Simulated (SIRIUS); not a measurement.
# MgTe: equation of state with PBEsol

Crystal: MgTe.

```
Te Mg
1.0
     4.21429    0.00000    0.00000
    -2.10715    3.64969    0.00000
     0.00000    0.00000    6.86211
Te Mg
2 2
Direct
  0.66667 0.33333 0.75000
  0.33333 0.66667 0.25000
  0.00000 0.00000 0.00000
  0.00000 0.00000 0.50000
```

The cell comes from a database or a generator and needn't be the stable form of this composition.

```yaml
Program: SIRIUS 7.12.0
Task: equation of state
Functional: PBEsol
Potentials_or_basis: all-electron FP-LAPW
Cutoff: 158 eV
Basis: apw+lo standard
k_mesh: 7 × 7 × 4
Occupations: fermi-dirac, width 0.05 eV
Spin: no spin polarisation
Muffin_tin_radii: Mg 2.29, Te 2.54 bohr
Basis_cutoff_gk_cutoff: 3.41 1/bohr
Cutoff_of_density_and_potential_pw_cutoff: 20 1/bohr
lmax_of_the_basis: 10
lmax_of_density_and_potential: 8
Valence_relativity: iora
Core_states: Mg 1s, Te 1s2s2p3s3p3d
Local_orbitals_radial_functions: Mg 12, Te 14
Smallest_sphere_radius_times_basis_cutoff: 7.81
```

* Equilibrium volume: 25.76 Å³/atom
* Bulk modulus at fixed shape and positions: 49 GPa
* Pressure derivative of the bulk modulus: 3.5 (rough: it moves with the points fitted)

Energy against volume, from the lowest point:
```
volume (Å³/atom)  energy (meV/atom)
          24.803               5.66
          25.331               0.99
          25.859               0.00
          26.386               2.13
          26.914               7.21
          27.442              15.25
          27.969              25.47
```

All runs of the series together: 18 min on 1 thread of Arm Neoverse V2, on a shared host.

Caveat: the cell was scaled at fixed shape and fractional positions, which overstates the stiffness of a crystal with free parameters, most of all of layers and chains. The run has no spin-orbit coupling, so splittings on Te are missing.
